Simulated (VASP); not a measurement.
# NiO: local potentials

NiO, Fm-3m (no. 225), 2 atoms in the cell. LDA, local potentials; PAW potentials Ni, O (LDA set).

## Input

INCAR.step1:
```
PREC = Accurate ; ENCUT = 500
EDIFF = 1E-6 ; ISMEAR = 0
SIGMA = 0.05 ; LASPH = T
LREAL = F ; ALGO = Normal
NELM = 120 ; LWAVE = T
LCHARG = F ; NBANDS = 19
KPAR = 2 ; GGA = CA
ISPIN = 2 ; MAGMOM = 1 0
LMAXMIX = 4 ; LVHAR = T
```

INCAR.step2, as INCAR.step1 but for:
```
- LWAVE = T
- LVHAR = T
+ ISTART = 1
+ LWAVE = F
+ LVTOT = T
```

KPOINTS:
```
Automatic mesh
0
Gamma
  11 11 11
  0 0 0
```

POSCAR:
```
NiO
1.0
    0.0000000000      2.0859016414      2.0859016414
    2.0859016414      0.0000000000      2.0859016414
    2.0859016414      2.0859016414      0.0000000000
Ni O
1 1
Direct
    0.0000000000      0.0000000000      0.0000000000
    0.5000000000      0.5000000000      0.5000000000
```

Commands (each step's output is kept before the next begins):
```
cat potpaw_LDA.64/Ni/POTCAR potpaw_LDA.64/O/POTCAR > POTCAR
cp INCAR.step1 INCAR
mpirun -np 2 vasp_std > vasp.out
mv LOCPOT LOCPOT.hartree
cp INCAR.step2 INCAR
mpirun -np 2 vasp_std > vasp.out
mv LOCPOT LOCPOT.total
```

## Result

- Top filled level over the potential at the emptiest point (eV): -3.07
- Mean exchange-correlation potential (eV): -13.23
- Exchange-correlation potential at the emptiest point (eV): -7.38

Limits: the top filled level is the valence top on the mesh where the run has a gap and the Fermi level where it has none, and both move with the k mesh; the moments start parallel and no Hubbard U is used, which isn't the ground state of many such compounds.

VASP 6.6.1 took 22 s on 2 cores (Intel Xeon Platinum 8488C (Sapphire Rapids)), a shared host.
